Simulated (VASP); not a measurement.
Crystal: Al2HgS4.

```
Hg S Al
1.0
    -2.74400    2.74400    5.13000
     2.74400   -2.74400    5.13000
     2.74400    2.74400   -5.13000
Hg S Al
1 4 2
Direct
  0.00000 0.00000 0.00000
  0.14300 0.60300 0.02000
  0.87700 0.85700 0.46000
  0.58300 0.12300 0.98000
  0.39700 0.41700 0.54000
  0.75000 0.25000 0.50000
  0.50000 0.50000 0.00000
```

| Quantity | Value |
| --- | --- |
| Program | VASP 6.6.1 |
| Task | single point |
| Functional | PBE |
| Potentials or basis | VASP PAW PBE potentials, release 64 (Hg, S, Al) |
| Cutoff | 520 eV |
| k mesh | 7 × 7 × 7 |
| Occupations | fermi-dirac, width 0.05 eV |
| Spin | no spin polarisation |

On this cell: pressure 0.9 GPa; largest force 0.756 eV/Å; band gap on the k mesh 2.25 eV, direct.

The same run follows on a disturbed copy (atoms moved at random, drawn with an rms of 0.05 Å):

```xyz
7
Lattice="-2.7440 2.7440 5.1300 2.7440 -2.7440 5.1300 2.7440 2.7440 -5.1300" Properties=species:S:1:pos:R:3 pbc="T T T"
Hg   -0.0086    0.0074   -0.0259
S     1.2807   -1.1813    3.6956
S     1.1756    1.3265    6.5535
S     1.4145    3.9536   -1.4227
S     1.5386    1.4521    1.3866
Al   -0.0192    2.7558    2.5591
Al    0.0747   -0.0125    5.0758
```

Task: What does the disturbed cell give?

Result: The energy moves by +7.4 meV/atom; pressure 0.8 GPa; largest force 1.342 eV/Å; band gap on the k mesh 2.16 eV, direct.

Forces on the atoms (eV/Å):
```
Hg   0.025  0.009  0.168
S    0.130 -0.736 -0.733
S    0.373 -0.515  0.051
S    0.793  0.202 -0.247
S   -0.312  0.661  0.201
Al  -0.026 -0.152 -0.183
Al  -0.984  0.531  0.743
```

Stress tensor (GPa, compression positive):
```
 0.45 -0.58 -0.35
-0.58  0.52  0.92
-0.35  0.92  1.51
```

Caveats: spin-orbit coupling is left out, which moves the levels of the heavy elements; an odd mesh through Γ misses points on the zone boundary, where band edges often lie.

Cost: of two timed runs behind this (PBE single point; inputs of 7 atoms), the shorter took 5.7 min of wall time and the longer 24 min, on one MPI rank of Intel Xeon Platinum 8259CL (Skylake/Cascade Lake). Launch command: `mpirun -np 1 vasp_std > vasp.out`. The hosts were shared with other jobs.
